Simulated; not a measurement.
Crystal: Si.

```
Si
1.0
    -1.62691    1.62691    1.32033
     1.62691   -1.62691    1.32033
     1.62691    1.62691   -1.32033
Si
1
Direct
  0.00000 0.00000 0.00000
```

This isn't the form of Si at room conditions, which is diamond.

| Quantity | Value |
| --- | --- |
| Program | unnamed code |
| Task | relaxation of cell and atoms |
| Functional | PBE |
| Potentials or basis | built-in PAW |
| Cutoff | 420 eV (not typed: the program's choice for these potentials) |
| k mesh | 13 × 13 × 13 |
| Occupations | fermi-dirac, width 0.05 eV |
| Spin | no spin polarisation |

At the start: volume 13.98 Å³/atom.

**Question.** How do energy, volume and symmetry change on relaxing?

**Answer.** It ends after 7 steps and the volume is 14.51 Å³/atom (+3.8 %); space group I4/mmm (No. 139, to 0.05 Å).

The path:
```csv
step,energy change (eV),largest force (eV/Å),volume (Å³)
1,0.0000,0.0000,13.98
2,-0.0082,0.0000,14.34
3,-0.0128,0.0000,14.56
4,-0.0130,0.0000,14.56
5,-0.0131,0.0000,14.52
6,-0.0131,0.0000,14.51
7,-0.0133,0.0000,14.51
```

Final structure:
```xyz
1
Lattice="-1.6703 1.6703 1.2999 1.6703 -1.6703 1.2999 1.6703 1.6703 -1.2999" Properties=species:S:1:pos:R:3 pbc="T T T"
Si    0.0000    0.0000    0.0000
```

Caveat: the plane-wave basis is chosen anew once the cell has moved, so the energies of steps on either side of that aren't comparable.

The PBE cell relaxation behind this took 5.1 s of wall time on 2 threads of Arm Neoverse V2, with a peak memory of 0.28 GiB. Launch command: `dft run input.yaml --threads 2 --pin off --max-ram 5632MiB --backend cpu --events-out ev --progress --plain --runs-dir out`. The host was shared with other jobs. The program was a development build.
